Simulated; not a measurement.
# EuS: equation of state with HF

The system is EuS.

```
Eu S
1.0
     0.00000    2.97850    2.97850
     2.97850    0.00000    2.97850
     2.97850    2.97850    0.00000
Eu S
1 1
Direct
  0.00000 0.00000 0.00000
  0.50000 0.50000 0.50000
```

```yaml
Program: an electronic-structure code
Task: equation of state
Functional: HF
Potentials_or_basis: built-in PAW
Cutoff: 420 eV
Density_cutoff: 1680 eV
k_mesh: 4 × 4 × 4
Occupations: fermi-dirac, width 0.05 eV
Spin: collinear spin, ferromagnetic start
Starting_moments: "[7.0, 0.0] μB"
```

```
Equilibrium volume : 30.58 Å³/atom (rough: see the caveat)
Bulk modulus       : 48 GPa (rough)
```

Energy against volume, from the lowest point:
```
volume (Å³/atom)  energy (meV/atom)
          24.838             189.45
          25.367             143.28
          25.895             103.64
          26.424              70.08
          26.952              41.92
          27.481              18.49
          28.009               0.00
```

All runs of the series together: 3 min on 2 threads of Arm Neoverse V2 (shared host).

Caveat: the k mesh is coarse (spacing up to 0.46 Å⁻¹), so the values aren't converged, least of all with exact exchange; the potentials were made for another functional, which shifts forces and pressure; the magnetic or orbital state may not be the lowest; the minimum lies near or beyond the end of the volumes run. The state reached can hang on the start; a lower one may exist.
